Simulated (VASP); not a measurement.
The system is ZrIr2.

```
Ir Zr
1.0
     0.00000    3.67950    3.67950
     3.67950    0.00000    3.67950
     3.67950    3.67950    0.00000
Ir Zr
4 2
Direct
  0.12500 0.62500 0.12500
  0.12500 0.12500 0.62500
  0.62500 0.12500 0.12500
  0.12500 0.12500 0.12500
  0.75000 0.75000 0.75000
  0.50000 0.50000 0.50000
```

| Item | Value |
| --- | --- |
| Program | VASP 6.6.1 |
| Task | single point |
| Functional | PBE |
| Potentials or basis | VASP PAW PBE potentials, release 64 (Ir, Zr_sv) |
| Cutoff | 520 eV |
| k mesh | 6 × 6 × 6 |
| Occupations | fermi-dirac, width 0.05 eV |
| Spin | no spin polarisation |

On this cell: pressure 6.9 GPa; largest force zero by symmetry; band gap on the k mesh none (metal or under the smearing width).

The same run follows on a disturbed copy (atoms moved at random, drawn with an rms of 0.05 Å):

```
CELL_PARAMETERS angstrom
0.00000 3.67950 3.67950
3.67950 0.00000 3.67950
3.67950 3.67950 0.00000
ATOMIC_POSITIONS crystal
Ir 0.13385 0.62051 0.13408
Ir 0.13664 0.13480 0.60794
Ir 0.62000 0.13110 0.12909
Ir 0.13293 0.13121 0.11531
Zr 0.75316 0.74360 0.75383
Zr 0.48931 0.51327 0.49825
```

Problem. What does the disturbed cell give?

Solution. The energy (extrapolated to zero smearing) moves by +32.3 meV/atom; pressure 8.3 GPa; largest force 2.527 eV/Å; band gap on the k mesh none (metal or under the smearing width).

Forces in eV/Å, atoms in the order of the input:
```
Ir   0.715 -1.603  0.858
Ir   1.048  1.046 -2.048
Ir  -1.624  0.837  1.077
Ir  -0.175 -0.517 -0.213
Zr   0.232 -0.222  0.224
Zr  -0.197  0.460  0.101
```

Stress tensor (GPa, compression positive):
```
 8.12 -0.26 -0.77
-0.26  8.17 -0.50
-0.77 -0.50  8.52
```

Timing: of two timed runs behind this (PBE single point; inputs of 6 atoms), the shorter took 1.7 min of wall time and the longer 6.9 min, on one MPI rank of Intel Xeon Platinum 8559C (Emerald Rapids). Launch command: `mpirun -np 1 vasp_std > vasp.out`. The hosts were shared, so the times are rough.
